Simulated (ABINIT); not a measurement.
Crystal: TiH2.

```
Ti H
1.0
    -1.59650    1.59650    2.13350
     1.59650   -1.59650    2.13350
     1.59650    1.59650   -2.13350
Ti H
1 2
Direct
  0.00000 0.00000 0.00000
  0.25000 0.75000 0.50000
  0.75000 0.25000 0.50000
```

* Program: ABINIT 10.8.3 (patched build)
* Task: single point
* Functional: PBE
* Potentials or basis: JTH PAW PBE v2.0
* Cutoff: 680 eV
* k mesh: 12 × 12 × 12
* Occupations: fermi-dirac, width 0.05 eV
* Spin: no spin polarisation

On this cell: pressure -0.8 GPa; largest force under 0.003 eV/Å; band gap on the k mesh none (metal or under the smearing width).

The same run follows on a disturbed copy (atoms moved at random, drawn with an rms of 0.05 Å):

```
Ti H
1.0
    -1.59650    1.59650    2.13350
     1.59650   -1.59650    2.13350
     1.59650    1.59650   -2.13350
Ti H
1 2
Direct
  0.00394 0.00030 0.98696
  0.26532 0.75788 0.50513
  0.75114 0.25632 0.50780
```

**Question.** What changes?

**Answer.** The energy (extrapolated to zero smearing) moves by +4.3 meV/atom; pressure -0.6 GPa; largest force 0.384 eV/Å; band gap on the k mesh none (metal or under the smearing width).

Forces on the atoms (eV/Å):
```
Ti   0.264  0.238 -0.144
H   -0.075 -0.161 -0.052
H   -0.190 -0.077  0.196
```

Stress tensor (GPa, compression positive):
```
-1.52 -0.02  0.48
-0.02  0.51  0.35
 0.48  0.35 -0.77
```

Cost: of two timed runs behind this (PBE single point; inputs of 3 atoms), the shorter took 53 s of wall time and the longer 5.1 min, on one thread of Intel Xeon at 2.7 GHz. Launch command: `abinit run.abi > log 2>&1`. The hosts were shared with other jobs.
